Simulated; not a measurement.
Pressure coefficients of AgI

```yaml
crystal:
  lattice:
    - [0.00000, 3.03350, 3.03350]
    - [3.03350, 0.00000, 3.03350]
    - [3.03350, 3.03350, 0.00000]
  atoms:
    - { symbol: Ag, position: [0.00000, 0.00000, 0.00000] }
    - { symbol: I, position: [0.50000, 0.50000, 0.50000] }
```

Conventional cell: a = 6.067 Å, b = 6.067 Å, c = 6.067 Å, α = 90.00°, β = 90.00°, γ = 90.00°. Ag (atom 1) is surrounded by 6 I at 3.03 Å. I (atom 2) is surrounded by 6 Ag at 3.03 Å.

The cell is COD entry 1509386, as deposited and not checked against the literature; nothing was relaxed.

No spin–orbit coupling, which matters for the heavy atoms here.

Theory: DFT, PBE, all-electron LAPW, scalar-relativistic.

Numerical set-up: a Γ-centred 8×8×8 k mesh, Fermi–Dirac smearing of 0.02 eV, basis error target 0.25 meV/atom, no spin polarisation.

The cell is scaled evenly with fractional coordinates held. Semilocal gaps are too small, but their slopes carry over better.

```json
{"V/V(cell)": "0.9400", "P (GPa)": "4.95", "gap on the k mesh (eV)": "0.429"}
{"V/V(cell)": "0.9405", "P (GPa)": "4.92", "gap on the k mesh (eV)": "0.430"}
{"V/V(cell)": "0.9600", "P (GPa)": "3.75", "gap on the k mesh (eV)": "0.490"}
{"V/V(cell)": "0.9700", "P (GPa)": "3.21", "gap on the k mesh (eV)": "0.519"}
{"V/V(cell)": "0.9800", "P (GPa)": "2.69", "gap on the k mesh (eV)": "0.548"}
{"V/V(cell)": "0.9900", "P (GPa)": "2.21", "gap on the k mesh (eV)": "0.577"}
{"V/V(cell)": "1.0000", "P (GPa)": "1.76", "gap on the k mesh (eV)": "0.604"}
{"V/V(cell)": "1.0100", "P (GPa)": "1.33", "gap on the k mesh (eV)": "0.631"}
{"V/V(cell)": "1.0200", "P (GPa)": "0.93", "gap on the k mesh (eV)": "0.658"}
{"V/V(cell)": "1.0300", "P (GPa)": "0.56", "gap on the k mesh (eV)": "0.684"}
{"V/V(cell)": "1.0400", "P (GPa)": "0.20", "gap on the k mesh (eV)": "0.709"}
```

Question: From the rows at 0.9900 and 1.0100, what is the bulk modulus at the cell's volume?

Answer: B = −ΔP/Δln V = −[(1.33) − (2.21)]/0.02000 = 44.0 GPa. This is the modulus at 1.76 GPa, not at zero pressure.

Question: What are the gap's volume deformation potential and pressure coefficient?

Answer: dEg/dln V = (0.631 − 0.577)/0.02000 = 2.70 eV, and dEg/dP = −(dEg/dln V)/B = -61 meV/GPa: pressure narrows the gap.

Question: Predict the row at V/V(cell) = 1.0600. How far is a linear estimate of P off?

Answer: P = -0.44 GPa, gap 0.758 eV. The linear estimate P(cell) − B ln(V/V(cell)) = -0.80 GPa misses by 0.36 GPa, since the modulus falls on expansion.

Run times: 12 timed runs behind this (inputs of 2 atoms) needed 11 to 18 s of wall time each (median 12 s), on one thread of Intel Xeon Platinum 8488C (Sapphire Rapids), where recorded. Some hosts were shared, so the times are rough. The program was a development build.
